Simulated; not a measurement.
Ionic part of the dielectric constant of AlAs at 18 GPa, mode by mode

Level of theory: DFT PBEsol, scalar-relativistic, plane waves, PAW. Plane waves to 420 eV; Γ-centred k mesh 12×12×6; fixed occupations. No spin polarisation. Phonons by linear response, acoustic sum rule imposed.

It takes space group P6_3mc (No. 186, hexagonal). The conventional cell has a = 3.773 Å, b = 3.773 Å, c = 6.228 Å, α = 90.00°, β = 90.00°, γ = 120.00°. Al (site symmetry 3m) has 4 As at 2.32 Å as nearest neighbours. As (site symmetry 3m) is surrounded by 4 Al at 2.32 Å.

Other phases may be more stable at this pressure. The run warned that the force constants aren't converged on this k mesh, so the frequencies and all that is formed from them are rough.

The primitive cell has V = 76.78 Å³ and ε∞,zz = 9.408. Each polar mode adds Δε = (4.92064×10⁷/V)·S/ν² along z, with S its oscillator strength in e²/amu, ν in cm⁻¹ and V in Å³.

Q: From these modes, find each Δε and ε0,zz.
```csv
ν (cm⁻¹),S_zz (e²/amu)
427.9,0.4757
```

A:
```csv
ν (cm⁻¹),Δε
427.9,1.66
```

The sum is 1.665, so ε0,zz = 11.07; the run's tensor has 11.07.

Q: Where do the longitudinal modes lie for a wave vector along z?

A: At 464 cm⁻¹. The Lyddane–Sachs–Teller product Π(ν_LO/ν_TO)² = 1.18 matches ε0/ε∞ = 1.18.

This wurtzite form isn't the usual stable structure of the compound at low pressure.

Cost: 1 run of about 8.5 core-minutes, on Arm Neoverse V1 (shared hosts).